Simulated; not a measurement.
# InHg: one cell under several functionals

How much do pressure and electronic structure of InHg hang on the functional? The cell is held and solved under LDA, PBEsol, r²SCAN. Some runs scale the volume too.

Method: DFT, scalar-relativistic, functionals as named in each step.

## Step 1: The system as given

It takes space group R-3m (No. 166, trigonal). The conventional cell has a = 3.572 Å, b = 3.572 Å, c = 13.168 Å, α = 90.00°, β = 90.00°, γ = 120.00°. In (site symmetry -3m) has 6 Hg at 3.01 Å as nearest neighbours. Hg (site symmetry -3m) is surrounded by 6 In at 3.01 Å.

As a file:

```
CELL_PARAMETERS angstrom
1.78600 1.03115 4.38933
-1.78600 1.03115 4.38933
0.00000 -2.06230 4.38933
ATOMIC_POSITIONS crystal
In 0.50000 0.50000 0.50000
Hg 0.00000 0.00000 0.00000
```

Atoms are numbered in the order of the input: In1, Hg2.

## Step 2: LDA, LAPW

input.yaml

```yaml
crystal:
  lattice:
    - [1.7860015713, 1.031148488, 4.38933]
    - [-1.7860015713, 1.031148488, 4.38933]
    - [0.0, -2.062296976, 4.38933]
  atoms:
    - { symbol: In, position: [0.5, 0.5, 0.5] }
    - { symbol: Hg, position: [0.0, 0.0, 0.0] }
kpoints:
  mp_grid: { grid: [11, 11, 11] }
  band_path:
    path:
      - [0.0, 0.0, 0.0]
      - [0.5, 0.5, 0.5]
      - [0.7965412235, 0.2034587765, 0.5]
      - [0.5, -0.2034587765, 0.2034587765]
      - [0.5, 0.0, 0.0]
      - [0.0, 0.0, 0.0]
      - [0.3517293882, -0.3517293882, 0.0]
      - [0.6482706118, 0.0, 0.3517293882]
      - [0.5, 0.0, 0.5]
    npoints: 5
scf:
  occupations: { method: fermi_dirac, width: 0.05 }
hamiltonian:
  xc: lda
  pseudopotentials: { kind: all_electron, lapw: { basis_error: 0.001 } }
output:
  forces: true
  stress: true
  eigenvalues: true
```

The log of the run, cut to the lines that bear on the results:

```text
LAPW: plane waves up to 7.617 Å⁻¹, error target 1.0e-3 eV per atom; small_component_spin mean_spin; In in spheres of 1.494 Å, 21 of its electrons in bands, Dirac shells []; Hg in spheres of 1.517 Å, 34 of its electrons in bands, Dirac shells []
[...]
Pseudopotentials: kind: all_electron
Pseudopotential: In, LAPW, valence charge 21, Koelling and Harmon's equation, gaussian nucleus
Pseudopotential: Hg, LAPW, valence charge 34, Koelling and Harmon's equation, gaussian nucleus
Functional definition: SPW92
[...]
Crystal: 2 atoms, lattice volume = 48.501 Å³
Basis set: ecut = 221.03345378813069 eV, 383 PW (Γ), FFT grids on a1−a3, a2−a3, a3, exchange–correlation at level 2
Bands: 33, of which v1, the nominal top of the filled ones, is band 28 counted from 1 (27 counted from 0)
Symmetry: 12 space group operations
Space group: R-3m (ITA 166), of the structure as read, at distance tolerance 3.6e-5 Å
k-points: 146 of 1331
[...]
SCF iter   1: F=—  HF=-693444.743399 eV  |F-HF|=—  |Δ(HF+E_count)|=         —  Δρ=1.29e-2  dr2=1.15e-1  ethr=2.09e-4  ⟨swp⟩=3.0  Hψ=30542  notcnv=0
[...]
SCF iter   7: F=-693444.553318 eV  HF=-693444.553318 eV  |F-HF|=2.35e-8  |Δ(HF+E_count)|=   1.18e-6  Δρ=1.43e-5  dr2=7.62e-8  ethr=5.04e-10  ⟨swp⟩=2.4  Hψ=13899  notcnv=0
[...]
NSCF: frozen V_eff on 41 k-points
SCF converged after 7 iterations
Free energy (F): -693444.553318 eV
[...]
E sigma→0 (E₀):  -693444.549723 eV
Entropy (-TS):   -0.007189 eV (-3.595 meV/atom)
Fermi energy:    15.878899 eV
[...]
--- Forces (eV/Å), atoms counted from 1 ---
  atom   1  In     0.00000000    -0.00000000     0.00000000
  atom   2  Hg    -0.00000000    -0.00000000     0.00000000
[...]
--- Stress (GPa, compression-positive) ---
       -1.111759      -0.000000       0.000000
       -0.000000      -1.111759       0.000000
        0.000000       0.000000      -2.411454
  P = ⅓ Tr σ = -1.5450 GPa (-15.450 kbar)
--- Band table (eV; the first three rows and the last of 146) ---
[...]
```

It took 39 s on 1 thread, shared host.

In short: pressure -1.54 GPa; no gap.

## Step 3: LDA, PAW

input.yaml: that of step 2 with these lines changed.

```diff
@@ -26,3 +26,3 @@
   xc: lda
-  pseudopotentials: { kind: all_electron, lapw: { basis_error: 0.001 } }
+  pseudopotentials: { kind: paw }
 output:
@@ -31 +31,2 @@
   eigenvalues: true
+  efg: { contact_densities: true }
```

The log of the run, cut to the lines that bear on the results:

```text
In, Hg: output.efg is read without spin–orbit coupling, which moves field gradients at and beside such atoms by some per cent and up to a factor of two; PAW files take it under magnetization.noncollinear and magnetization.spin_orbit
[...]
Pseudopotentials: kind: paw
Pseudopotential: In, paw, valence charge 13, recommended cutoff 420 eV (normal)
Pseudopotential: Hg, paw, valence charge 20, recommended cutoff 420 eV (normal)
Functional definition: SPW92
[...]
Crystal: 2 atoms, lattice volume = 48.501 Å³
Basis set: ecut = 420 eV, 915 PW (Γ)
Bands: 21, of which v1, the nominal top of the filled ones, is band 17 counted from 1 (16 counted from 0)
Symmetry: 12 space group operations
Space group: R-3m (ITA 166), of the structure as read, at distance tolerance 3.6e-5 Å
k-points: 146 of 1331
[...]
Free energy (F): -18979.677362 eV
[...]
E sigma→0 (E₀):  -18979.673764 eV
Entropy (-TS):   -0.007196 eV (-3.598 meV/atom)
Fermi energy:    12.576490 eV
[...]
--- Forces (eV/Å), atoms counted from 1 ---
  atom   1  In     0.00000000     0.00000000     0.00000000
  atom   2  Hg    -0.00000000     0.00000000    -0.00000000
[...]
--- Stress (GPa, compression-positive) ---
       -1.124902      -0.000000       0.000000
       -0.000000      -1.124902       0.000000
        0.000000       0.000000      -2.427415
  P = ⅓ Tr σ = -1.5591 GPa (-15.591 kbar)
--- PAW observables at the nuclei: V_zz in 10²¹ V/m², potentials from the cell's mean, atoms counted from 1 ---
  atom   1  In V_zz =    -6.267991   η = 0.0000   by run symmetry: allowed
            electrostatic potential = -7942.623357 V   contact ρ = 1128528.032286 e/Å³
  atom   2  Hg V_zz =   -15.278835   η = 0.0000   by run symmetry: allowed
            electrostatic potential = -16793.656007 V   contact ρ = 14075716.741231 e/Å³
--- Band table (eV; the first three rows and the last of 146) ---
[... band rows left out ...]
[...]
```

Run time: 9.8 s. Hardware: 1 thread, shared host.

This run gives: pressure -1.56 GPa; no gap; Vzz In1 -6.27 (η = 0.00), Hg2 -15.28 (η = 0.00) (10²¹ V/m²).

## Step 4: LDA, LAPW, volume × 1.04

input.yaml

```yaml
crystal:
  lattice:
    - [1.8095042872, 1.0447177874, 4.447090966]
    - [-1.8095042872, 1.0447177874, 4.447090966]
    - [0.0, -2.0894355747, 4.447090966]
  atoms:
    - { symbol: In, position: [0.5, 0.5, 0.5] }
    - { symbol: Hg, position: [0.0, 0.0, 0.0] }
kpoints:
  mp_grid: { grid: [11, 11, 11] }
scf:
  occupations: { method: fermi_dirac, width: 0.05 }
hamiltonian:
  xc: lda
  pseudopotentials: { kind: all_electron, lapw: { basis_error: 0.001 } }
output:
  forces: true
  stress: true
  eigenvalues: true
```

The log of the run, cut to the lines that bear on the results:

```text
LAPW: plane waves up to 7.498 Å⁻¹, error target 1.0e-3 eV per atom; small_component_spin mean_spin; In in spheres of 1.514 Å, 21 of its electrons in bands, Dirac shells []; Hg in spheres of 1.538 Å, 34 of its electrons in bands, Dirac shells []
[...]
Pseudopotentials: kind: all_electron
Pseudopotential: In, LAPW, valence charge 21, Koelling and Harmon's equation, gaussian nucleus
Pseudopotential: Hg, LAPW, valence charge 34, Koelling and Harmon's equation, gaussian nucleus
Functional definition: SPW92
[...]
Crystal: 2 atoms, lattice volume = 50.441 Å³
Basis set: ecut = 214.20130939796044 eV, 383 PW (Γ), FFT grids on a1−a3, a2−a3, a3, exchange–correlation at level 2
Bands: 33, of which v1, the nominal top of the filled ones, is band 28 counted from 1 (27 counted from 0)
Symmetry: 12 space group operations
Space group: R-3m (ITA 166), of the structure as read, at distance tolerance 3.7e-5 Å
k-points: 146 of 1331
[...]
SCF iter   1: F=—  HF=-693444.699258 eV  |F-HF|=—  |Δ(HF+E_count)|=         —  Δρ=1.18e-2  dr2=1.01e-1  ethr=1.83e-4  ⟨swp⟩=3.0  Hψ=30614  notcnv=0
[...]
SCF iter   7: F=-693444.525397 eV  HF=-693444.525397 eV  |F-HF|=2.61e-8  |Δ(HF+E_count)|=   1.20e-6  Δρ=1.27e-5  dr2=6.73e-8  ethr=4.80e-10  ⟨swp⟩=2.3  Hψ=13886  notcnv=0
[...]
SCF converged after 7 iterations
Free energy (F): -693444.525397 eV
[...]
E sigma→0 (E₀):  -693444.521934 eV
Entropy (-TS):   -0.006927 eV (-3.463 meV/atom)
Fermi energy:    15.086386 eV
[...]
--- Forces (eV/Å), atoms counted from 1 ---
  atom   1  In    -0.00000000     0.00000000    -0.00000000
  atom   2  Hg    -0.00000000     0.00000000    -0.00000000
[...]
--- Stress (GPa, compression-positive) ---
       -2.471019      -0.000000       0.000000
       -0.000000      -2.471019      -0.000000
        0.000000      -0.000000      -4.048083
  P = ⅓ Tr σ = -2.9967 GPa (-29.967 kbar)
--- Band table (eV; the first three rows and the last of 146) ---
[...]
```

It took 35 s on 1 thread, shared host.

In short: pressure -3.00 GPa; no gap.

## Step 5: LDA, PAW, volume × 1.04

input.yaml: that of step 4 with these lines changed.

```diff
@@ -14,3 +14,3 @@
   xc: lda
-  pseudopotentials: { kind: all_electron, lapw: { basis_error: 0.001 } }
+  pseudopotentials: { kind: paw }
 output:
@@ -19 +19,2 @@
   eigenvalues: true
+  efg: { contact_densities: true }
```

The log of the run, cut to the lines that bear on the results:

```text
In, Hg: output.efg is read without spin–orbit coupling, which moves field gradients at and beside such atoms by some per cent and up to a factor of two; PAW files take it under magnetization.noncollinear and magnetization.spin_orbit
[...]
Pseudopotentials: kind: paw
Pseudopotential: In, paw, valence charge 13, recommended cutoff 420 eV (normal)
Pseudopotential: Hg, paw, valence charge 20, recommended cutoff 420 eV (normal)
Functional definition: SPW92
[...]
Crystal: 2 atoms, lattice volume = 50.441 Å³
Basis set: ecut = 420 eV, 975 PW (Γ)
Bands: 21, of which v1, the nominal top of the filled ones, is band 17 counted from 1 (16 counted from 0)
Symmetry: 12 space group operations
Space group: R-3m (ITA 166), of the structure as read, at distance tolerance 3.7e-5 Å
k-points: 146 of 1331
[...]
Free energy (F): -18979.649317 eV
[...]
E sigma→0 (E₀):  -18979.645851 eV
Entropy (-TS):   -0.006931 eV (-3.466 meV/atom)
Fermi energy:    11.911277 eV
[...]
--- Forces (eV/Å), atoms counted from 1 ---
  atom   1  In     0.00000000     0.00000000     0.00000000
  atom   2  Hg    -0.00000000     0.00000000     0.00000000
[...]
--- Stress (GPa, compression-positive) ---
       -2.481415      -0.000000       0.000000
       -0.000000      -2.481415      -0.000000
        0.000000      -0.000000      -4.059440
  P = ⅓ Tr σ = -3.0074 GPa (-30.074 kbar)
--- PAW observables at the nuclei: V_zz in 10²¹ V/m², potentials from the cell's mean, atoms counted from 1 ---
  atom   1  In V_zz =    -5.579742   η = 0.0000   by run symmetry: allowed
            electrostatic potential = -7941.847322 V   contact ρ = 1128532.920223 e/Å³
  atom   2  Hg V_zz =   -13.668431   η = 0.0000   by run symmetry: allowed
            electrostatic potential = -16792.951284 V   contact ρ = 14075723.111629 e/Å³
--- Band table (eV; the first three rows and the last of 146) ---
[... band rows left out ...]
[...]
```

Run time: 8.2 s. Hardware: 1 thread, shared host.

Result: pressure -3.01 GPa; no gap; Vzz In1 -5.58 (η = 0.00), Hg2 -13.67 (η = 0.00) (10²¹ V/m²).

[end of part 1 of 2]
